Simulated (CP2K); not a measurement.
SnS: equation of state with PBEsol

Crystal: SnS.

```xyz
4
Lattice="6.1032 0.0000 0.0000 -4.6936 3.9012 0.0000 0.0000 0.0000 4.1770" Properties=species:S:1:pos:R:3 pbc="T T T"
Sn   -3.3980    3.4330    3.1327
Sn    4.8076    0.4681    1.0442
S    -0.9255    2.5397    3.1327
S     2.3351    1.3615    1.0442
```

Measurements of this composition are mostly on another form, of space group No. 62.

* Program: CP2K 2026.2
* Task: equation of state
* Functional: PBEsol
* Potentials or basis: POTENTIAL_UZH Sn GTH-PBE-q4, S GTH-PBE-q6; TZVP-MOLOPT-PBE-GTH basis
* Density cutoff: 6123 eV
* k mesh: 7 × 7 × 7
* Occupations: fermi-dirac, width 0.05 eV
* Spin: no spin polarisation
* SCF solver: diagonalisation with k points
* Quickstep method: GPW
* EPS_DEFAULT: 1.0E-10
* EPS_SCF: 1.0E-6
* MAX_SCF: 100
* SCF_GUESS: ATOMIC
* k points reduced by the point group: yes
* Mesh centred on Gamma: yes
* CHOLESKY: OFF
* EPS_EIGVAL: 1.0E-7
* MIXING METHOD: BROYDEN_MIXING
* MIXING ALPHA: 0.4
* NBUFFER: 8
* NGRIDS: 5
* Basis sets: Sn TZVP-MOLOPT-PBE-GTH-q4, S TZVP-MOLOPT-PBE-GTH-q6
* Potentials: Sn GTH-PBE-q4 of POTENTIAL_UZH, S GTH-PBE-q6 of POTENTIAL_UZH
* ADDED_MOS: [14]
* REL_CUTOFF (Ry): 60 Ry
* MIXING BETA (1/bohr): 1.5 1/bohr
* CUTOFF of the grids: 450 Ry

```
Equilibrium volume                        : 24.07 Å³/atom
Bulk modulus at fixed shape and positions : 61 GPa
Pressure derivative of the bulk modulus   : 4.3
```

Energy against volume, from the lowest point:
```
volume (Å³/atom)  energy (meV/atom)
          23.371               3.73
          23.869               0.00
          24.366               0.38
          24.863               4.43
          25.360              11.79
          25.858              22.10
          26.355              35.06
```

All runs of the series together: 3 min on 4 threads of Intel(R) Xeon(R) Platinum 8259CL CPU @ 2.50GHz (Skylake/Cascade Lake) (shared host).

Caveat: the cell was scaled at fixed shape and fractional positions, which overstates the stiffness of a crystal with free parameters, most of all of layers and chains; the potentials were made for another functional, which shifts forces and pressure; the cell was measured hot, at 905 K; the basis of atomic orbitals isn't converged, which shifts pressures, moduli and gaps.
